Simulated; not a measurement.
Free-standing chains of the atoms of W, named by their start (strip: triangular double chain, ladder: square double chain); atoms and period are relaxed, and energies count from relaxed bulk W (Im-3m, 16.13 Å³/atom, gap on the mesh 0.00 eV).

All numbers below come from DFT PBE, scalar-relativistic, plane waves, PAW.

Plane waves to 420 eV, a k mesh through Γ of 1×1×13 on the computed 4-atom cell and Gaussian smearing (0.05 eV); collinear spin from starting moments 1.5 1.5 1.5 1.5 μB.

Start (ladder chain):

```
CELL_PARAMETERS angstrom
11.60000 0.00000 0.00000
0.00000 9.30000 0.00000
0.00000 0.00000 4.96267
ATOMIC_POSITIONS crystal
W 0.38770 0.50000 0.00000
W 0.38770 0.50000 0.50000
W 0.61230 0.50000 0.00000
W 0.61230 0.50000 0.50000
```

Task: Relax it.

Result: The free energy falls by 146 meV/atom.

| Quantity | Value |
| --- | --- |
| excess energy (eV per host atom) | 4.182 |
| period (Å) | 5.069 |
| gap on the mesh (eV) | 0 |
| size of the moment (μB per cell) | 1.45 |

Relaxed structure:
```xyz
4
Lattice="11.6000 0.0000 0.0000 0.0000 9.3000 0.0000 0.0000 0.0000 5.0694" Properties=species:S:1:pos:R:3 pbc="T T T"
W     4.6469    4.6500    0.0000
W     4.6469    4.6500    2.5347
W     6.9531    4.6500    0.0000
W     6.9531    4.6500    2.5347
```

Spin-orbit coupling is left out, which matters for the bands of heavy elements.

Each run keeps its start's symmetry and one magnetic start, so lower states can exist.

The run took 7.3 min on 2 threads of Intel(R) Xeon(R) Processor @ 2.50GHz (Skylake/Cascade Lake), on a shared host, peak memory 0.9 GiB.